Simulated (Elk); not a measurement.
Runs of Elk 11.2.3 (patched build) on Rh. It takes space group Fm-3m (No. 225, cubic). The conventional cell has a = 3.796 Å, b = 3.796 Å, c = 3.796 Å, α = 90.00°, β = 90.00°, γ = 90.00°. Rh (site symmetry m-3m) has 12 Rh at 2.68 Å as nearest neighbours. 

```tsv
task	level	potentials or basis	spin	smearing	band path	tasks	muffin-tin radii	gmaxvr	lmaxapw	rgkmax	gap on the mesh (eV)	V0 of scaled cells (Å³/atom)	B0 (GPa)
equation of state	LDA	APW+lo converged	off	fermi-dirac 0.05 eV	-	-	Rh 2.37 bohr	20	10	10	-	13.22	319
TDDFT spectrum	LDA	APW+lo light	off	fermi-dirac 0.2 eV	-	[0, 120, 121, 320]	Rh 2.42 bohr	12	-	7	none	-	-
single point	PBEsol	APW+lo converged	off	fermi-dirac 0.05 eV	-	[0, 33, 43, 53]	Rh 2.37 bohr	20	10	10	none	-	-
equation of state	PBE	APW+lo converged	off	fermi-dirac 0.05 eV	-	-	Rh 2.37 bohr	20	10	10	-	14.03	(b)
single point	PBE	APW+lo converged	off	fermi-dirac 0.05 eV	-	[0, 33, 43, 53]	Rh 2.37 bohr	20	10	10	none	-	-
single point	PBE	APW+lo	off	fermi-dirac 0.05 eV	-	[0]	Rh 2.37 bohr	14	9	8	none	-	-
equation of state	PBEsol	APW+lo converged	off	fermi-dirac 0.05 eV	-	-	Rh 2.37 bohr	20	10	10	-	13.49	(a)
```

Alike in all rows: cell as given; k mesh 12 × 12 × 12.

Task: Estimate the missing entries.

Result: (a) 297; (b) 259.

Caveats: the basis isn't converged for spectra (some runs); the basis is light, so values aren't converged (some runs); this program's response values are known to be off in such a case and aren't listed (some runs).

A k mesh can miss the band edges, and the runs leave out spin-orbit coupling on Rh.

A gap of «none» marks a metal or a gap under the smearing width.

Not every run made on this cell is shown here.

Timing: 7 timed runs behind this took 5.7 s to 1.9 min of wall time each (median 52 s), on 4 threads of various Arm Neoverse processors. Among them: PBE single point (3 runs), 5.7 to 86 s each; PBEsol single point (2 runs), 14 to 79 s each; LDA equation of state, 1.9 min. Launch command: `OMP_NUM_THREADS=4 elk`. The times give a sense of scale, and aren't a controlled comparison. The hosts were shared with other jobs, which can slow a run.
